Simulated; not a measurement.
ReSe2: relaxation of cell and atoms with revPBE+D4

Crystal: ReSe2.

```
CELL_PARAMETERS angstrom
6.60650 0.00000 0.00000
-3.25054 5.88107 0.00000
-1.73319 -1.20207 6.38798
ATOMIC_POSITIONS crystal
Re 0.25260 0.69730 0.50570
Re 0.74740 0.30270 0.49430
Re 0.69620 0.69800 0.50630
Re 0.30380 0.30200 0.49370
Se 0.01070 0.87790 0.29110
Se 0.98930 0.12210 0.70890
Se 0.01700 0.63800 0.77800
Se 0.98300 0.36200 0.22200
Se 0.51250 0.64000 0.77720
Se 0.48750 0.36000 0.22280
Se 0.51070 0.87790 0.29110
Se 0.48930 0.12210 0.70890
```

| Quantity | Value |
| --- | --- |
| Program | unnamed code |
| Task | relaxation of cell and atoms |
| Functional | revPBE |
| Dispersion | D4 |
| Potentials or basis | built-in PAW |
| Cutoff | 420 eV (not typed: the program's choice for these potentials) |
| k mesh | 5 × 5 × 4 |
| Occupations | fermi-dirac, width 0.05 eV |
| Spin | no spin polarisation |

* Relaxed volume: 19.63 Å³/atom
* Relaxed cell: a = 6.610 Å, b = 6.780 Å, c = 6.801 Å, α = 102.48°, β = 103.82°, γ = 119.85°
* Space group after relaxing (to 0.05 Å): P-1 (No. 2)
* Energy gained by relaxing: 109.6 meV/atom
* Ionic steps: 16
* Pressure after relaxing: 0.0 GPa
* Largest force after relaxing: 0.004 eV/Å
* Band gap on the k mesh: 0.91 eV, indirect (least direct gap 1.02 eV)

Forces in eV/Å, atoms in the order of the input:
```
Re   0.003 -0.002  0.002
Re  -0.003  0.002 -0.002
Re   0.000 -0.001  0.003
Re   0.000  0.001 -0.003
Se   0.000  0.001 -0.001
Se   0.000 -0.001  0.001
Se  -0.001  0.001  0.000
Se   0.001 -0.001  0.000
Se   0.000  0.001 -0.002
Se   0.000 -0.001  0.002
Se   0.000 -0.002  0.000
Se   0.000  0.002  0.000
```

The path:
| step | energy change (eV) | largest force (eV/Å) | volume (Å³) |
| --- | --- | --- | --- |
| 1 | 0.0000 | 3.0432 | 248.19 |
| 2 | -1.1209 | 0.9839 | 242.30 |
| 3 | -1.2562 | 0.1686 | 239.93 |
| 4 | -1.2745 | 0.1216 | 238.99 |
| 5 | -1.2839 | 0.0659 | 238.52 |
| 6 | -1.2861 | 0.0238 | 238.33 |
| 7 | -1.2870 | 0.0252 | 237.91 |
| 8 | -1.2878 | 0.0296 | 238.17 |
| 9 | -1.2957 | 0.0890 | 238.03 |
| 10 | -1.3059 | 0.0573 | 236.42 |
| 11 | -1.3105 | 0.0281 | 236.23 |
| 12 | -1.3113 | 0.1680 | 235.98 |
| 13 | -1.3140 | 0.0062 | 235.55 |
| 14 | -1.3146 | 0.0065 | 235.55 |
| 15 | -1.3148 | 0.0040 | 235.52 |
| 16 | -1.3148 | 0.0040 | 235.52 |

Final structure:
```yaml
crystal:
  lattice:
    - [6.60954, -0.06668, 0.04052]
    - [-3.31139, 5.87642, -0.68928]
    - [-1.68267, -1.90396, 6.30819]
  atoms:
    - { symbol: Re, position: [0.25451, 0.68682, 0.51206] }
    - { symbol: Re, position: [0.74549, 0.31318, 0.48794] }
    - { symbol: Re, position: [0.69892, 0.71118, 0.50395] }
    - { symbol: Re, position: [0.30108, 0.28882, 0.49605] }
    - { symbol: Se, position: [0.99089, 0.81051, 0.29508] }
    - { symbol: Se, position: [0.00911, 0.18949, 0.70492] }
    - { symbol: Se, position: [0.05195, 0.72918, 0.77721] }
    - { symbol: Se, position: [0.94805, 0.27082, 0.22279] }
    - { symbol: Se, position: [0.56085, 0.69364, 0.81222] }
    - { symbol: Se, position: [0.43915, 0.30636, 0.18778] }
    - { symbol: Se, position: [0.46791, 0.83094, 0.26554] }
    - { symbol: Se, position: [0.53209, 0.16906, 0.73446] }
```

Levels at points of the mesh, in eV from the valence-band top:
```
            k point  band 90  band 91  band 92  band 93  band 94  band 95  band 96  band 97  band 98  band 99
 (0.00, 0.00, 0.00)    -1.23    -0.67    -0.54    -0.19    -0.14     1.11     1.59     1.70     1.73     1.81
(0.00, 0.00, -0.50)    -0.86    -0.82    -0.71    -0.53    -0.25     0.91     1.24     1.48     1.68     1.72
```

Wall time 18 min on 2 threads of Arm Neoverse V1, with other jobs on the host, peak memory 1.3 GiB.

Caveat: odd divisions of the mesh miss points on the zone boundary, where band edges often lie, so the gap on the mesh can be too wide; the plane-wave basis is chosen anew once the cell has moved, so the energies of steps on either side of that aren't comparable; spin-orbit coupling is left out, which moves the levels of the heavy elements; the PAW data sets come from PBE, with cores solved anew for the run's functional, which leaves a small shift of forces and pressure. A k mesh can miss the band edges.
